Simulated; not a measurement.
# MgTe: a sublattice moved along a line

The calculation used DFT r2SCAN, scalar-relativistic, plane waves, PAW. The runs took a 500 eV cutoff, a Γ-centred 6×6×6 mesh and Gaussian smearing (0.05 eV). No spin polarisation. Energies are free energies at this smearing, counted from the undisturbed cell; pressure is positive in compression.

Zero of the scan (as given, not relaxed at this level; it stands at 0.0 GPa; this zinc-blende form isn't the usual structure):

```yaml
crystal:
  lattice:
    - [0.00000, 3.23200, 3.23200]
    - [3.23200, 0.00000, 3.23200]
    - [3.23200, 3.23200, 0.00000]
  atoms:
    - { symbol: Mg, position: [0.00000, 0.00000, 0.00000] }
    - { symbol: Te, position: [0.75000, 0.75000, 0.75000] }
```

Every Te atom is moved by x along the Cartesian unit vector (0.000, -0.707, -0.707); the cell and all other atoms stay fixed.

x (Å), ΔE (meV/cell) and a bar:
```
  -0.3000      198.5 ##############################
  -0.1500       48.4 #######
   0.0000        0.0
   0.0750       12.0 ##
   0.2250      110.0 #################
   0.2625      150.8 #######################
```

By symmetry 0.3000 repeats -0.3000, -0.2250 repeats 0.2250, 0.1500 repeats -0.1500, -0.0750 repeats 0.0750 in energy, with the opposite slope along the path.

Cost: 5 of the runs behind this (r2SCAN single point; inputs of 2 atoms) took 4.4 to 16 s of wall time each (median 16 s), on one thread (processor not recorded). The program was a development build.
